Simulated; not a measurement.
Here is a calculation.

input.yaml

```yaml
crystal:
  lattice:
    - [4.26, 0.0, 0.0]
    - [0.0, 4.26, 0.0]
    - [0.0, 0.0, 4.26]
  atoms:
    - { symbol: Cu, position: [0.75, 0.25, 0.75] }
    - { symbol: Cu, position: [0.75, 0.75, 0.25] }
    - { symbol: Cu, position: [0.25, 0.75, 0.75] }
    - { symbol: Cu, position: [0.25, 0.25, 0.25] }
    - { symbol: O, position: [0.5, 0.5, 0.5] }
    - { symbol: O, position: [0.0, 0.0, 0.0] }
hamiltonian:
  xc: blyp
  pseudopotentials: { kind: paw }
kpoints:
  mp_grid: { grid: [6, 6, 6] }
scf:
  occupations: { method: fermi_dirac, width: 0.05 }
output:
  forces: true
  stress: true
  write_density: true
  write_potential: true
  elf: true
  volumetric_format: npy
relax:
  f_tol: 0.01
  max_steps: 40
  cell: { stress_tol: 0.05 }
```

Potentials or basis: built-in PAW.

The run is started by

```bash
$ dft run input.yaml --threads 2 --pin off --max-ram 5632MiB --backend cpu --events-out ev --progress --plain --runs-dir out
```

Problem. Predict the relaxed cell.

Solution. a = 4.365 Å, b = 4.365 Å, c = 4.365 Å, α = 90.00°, β = 90.00°, γ = 90.00°.

Problem. What does it give for the relaxed volume?

Solution. 13.86 Å³/atom.

Problem. What does it give for the band gap on the k mesh?

Solution. 0.50 eV, direct.

Final structure:
```yaml
crystal:
  lattice:
    - [4.36456, 0.00000, 0.00000]
    - [0.00000, 4.36456, 0.00000]
    - [0.00000, 0.00000, 4.36456]
  atoms:
    - { symbol: Cu, position: [0.75000, 0.25000, 0.75000] }
    - { symbol: Cu, position: [0.75000, 0.75000, 0.25000] }
    - { symbol: Cu, position: [0.25000, 0.75000, 0.75000] }
    - { symbol: Cu, position: [0.25000, 0.25000, 0.25000] }
    - { symbol: O, position: [0.50000, 0.50000, 0.50000] }
    - { symbol: O, position: [0.00000, 0.00000, 0.00000] }
```

Caveat: the plane-wave basis is chosen anew once the cell has moved, so the energies of steps on either side of that aren't comparable; the pressure holds a Pulay correction of +0.5 GPa for the finite cutoff; the PAW data sets come from PBE, with cores solved anew for the run's functional, which leaves a small shift of forces and pressure. Expect the measured gap to be larger: semilocal functionals such as BLYP lack the derivative discontinuity.

Run time: the BLYP cell relaxation behind this (6 atoms in its input) took 40 s of wall time on 2 threads of Intel Xeon at 2.5 GHz (Skylake/Cascade Lake), with a peak memory of 0.44 GiB. The host was shared, and the program was a development build.
